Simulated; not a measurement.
# HgSe: one input, then a changed one

The cell is COD entry 1538962, as deposited and not checked against the literature; nothing was relaxed. The listed cell was then made from it by scaling, straining or moving an atom.

First run: DFT, PBE, all-electron LAPW, scalar-relativistic.

Command: `dft run input.yaml --threads 1 --pin off --max-ram 2048MiB --backend cpu --events-out ev --progress --plain --runs-dir out` The run took 87 s on 1 thread of Arm Neoverse V1, on a shared host.

```yaml
crystal:
  lattice:
    - [0.0, 2.99046, 3.036]
    - [2.99046, 0.0, 3.036]
    - [2.99046, 2.99046, 0.0]
  atoms:
    - { symbol: Hg, position: [0.0, 0.0, 0.0] }
    - { symbol: Se, position: [0.75, 0.75, 0.75] }
kpoints:
  mp_grid: { grid: [9, 9, 9] }
scf:
  occupations: { method: fermi_dirac, width: 0.02 }
hamiltonian:
  xc: pbe
  pseudopotentials: { kind: all_electron, lapw: { basis_error: 0.00025 } }
output:
  forces: true
  stress: true
  eigenvalues: true
```

Result: converged; pressure 7.04 GPa; no gap on the k mesh; 7 SCF iterations.

Spin–orbit coupling is left out, though it moves levels of the heavy atoms by tenths of an eV or more.

The input is then changed:

```diff
@@ -8,7 +8,7 @@
     - { symbol: Se, position: [0.75, 0.75, 0.75] }
 kpoints:
-  mp_grid: { grid: [9, 9, 9] }
+  mp_grid: { grid: [6, 6, 6] }
 scf:
-  occupations: { method: fermi_dirac, width: 0.02 }
+  occupations: { method: cold, width: 0.005 }
 hamiltonian:
   xc: pbe
```

Predict the outcome of the changed run.

It converged; energy at zero smearing +4.1 meV/atom from the first run; pressure 7.09 GPa; no gap on the k mesh; 8 SCF iterations.
